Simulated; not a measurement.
Elastic constants of LaI (P6_3/mmc) under pressure

```xyz
4
Lattice="3.9109 0.0000 0.0000 -1.9554 3.3869 0.0000 0.0000 0.0000 9.4528" Properties=species:S:1:pos:R:3 pbc="T T T"
La    0.0000    0.0000    0.0000
La    0.0000    0.0000    4.7264
I     0.0000    2.2579    2.3632
I     1.9554    1.1290    7.0896
```

This is the zero-pressure cell. At each pressure cell and atoms are relaxed in this structure, and the constants are slopes of the stress at strains of ±0.005 with relaxed ions (the coefficients that govern stability under load). Level: PBEsol, PAW on the program's default frozen-core files (fitted under PBE), scalar-relativistic; k mesh 12×12×6, strains of ±0.005, Fermi-Dirac smearing of 0.080 eV, cutoff 420 eV. P is the pressure of the relaxed cell, less that of this one.

| P (GPa) | V/V₀ | C11 (GPa) | C12 (GPa) | C13 (GPa) | C33 (GPa) | C44 (GPa) |
| --- | --- | --- | --- | --- | --- | --- |
| 0.00 | 1.0000 | 80.8 | 27.7 | 39.6 | 90.3 | 56.8 |
| 0.98 | 0.9818 | 85.8 | 30.9 | 44.1 | 99.0 | 61.1 |
| 2.00 | ? | ? | ? | ? | ? | ? |
| 3.97 | 0.9353 | 100.8 | 40.0 | 56.1 | 124.3 | 72.6 |
| 7.01 | 0.8975 | 115.5 | 49.0 | 67.0 | 149.8 | 83.1 |
| 10.00 | 0.8666 | 129.7 | 57.6 | 76.8 | 175.2 | 92.7 |
| 15.00 | 0.8244 | 152.8 | 71.7 | 91.8 | 216.9 | 107.6 |

**Question.** Does the bulk modulus from the constants agree with the pressure-volume curve?

**Answer.** A third-order Birch-Murnaghan fit to the volumes shown (F against f, f = [(V₀/V)^(2/3) − 1]/2) gives B₀ = 51.6 GPa and B′ = 4.2. Its −V dP/dV stands beside the Reuss value 1/ΣS_ij (i, j ≤ 3):

```
P (GPa)  from P(V)  from the constants
   0.00       51.6                51.0
   0.98       55.7                55.4
   3.97       67.8                67.9
   7.01       79.7                79.9
  10.00       91.1                91.2
  15.00      109.7               109.4
```

**Question.** What are the pressure derivatives at zero pressure?

**Answer.** Slopes at V₀ of quadratic fits in −ln(V/V₀) through the first four rows shown, divided by B₀: dC11/dP = 5.1, dC12/dP = 3.2, dC13/dP = 4.6, dC33/dP = 8.6, dC44/dP = 4.4. The mean slopes up to 4.0 GPa are 5.0, 3.1, 4.1, 8.6, 4.0; curvature and scatter of the constants part the two.

**Question.** Fill the row at 2.00 GPa.

**Answer.** Cubic fits in −ln(V/V₀) through all rows shown give C11 = 91.0, C12 = 34.1, C13 = 48.4, C33 = 107.6, C44 = 65.2 GPa. Computed: V/V₀ = 0.9647, C11 (GPa) = 91.0, C12 (GPa) = 34.1, C13 (GPa) = 48.3, C33 (GPa) = 107.7, C44 (GPa) = 65.2.

**Question.** Does a shear stiffness soften?

**Answer.** C44 goes from 56.8 to 107.6 GPa; (C11 − C12)/2 goes from 26.5 to 40.5 GPa. Neither ends more than 3 % under its start, and the lattice stays mechanically stable over this range.

Limits of these numbers: no other phase was computed; many crystals of this kind change structure within this range, and rows or crossings beyond such a change describe a metastable lattice; frozen-core PAW files fitted under PBE, their cores solved anew for the functional of the run; responses of metals move with mesh and smearing; elastic stability says nothing of phonons or of other phases; phonons weren't checked at these pressures.

Wall-clock times with 4 atoms in the input: PBEsol relaxation (7 runs), 37 to 95 s each; PBEsol elastic-constant run (7 runs), 6.3 to 8.8 min each. They ran on one thread of Intel Xeon 6975P-C (Granite Rapids) or Intel Xeon Platinum 8375C (Ice Lake). Launch command: `dft run input.yaml --threads 1 --pin off --max-ram 3072MiB --backend cpu --events-out ev --progress --plain --runs-dir out`. This isn't a like-for-like benchmark. The hosts were shared with other jobs. The program was a development build.
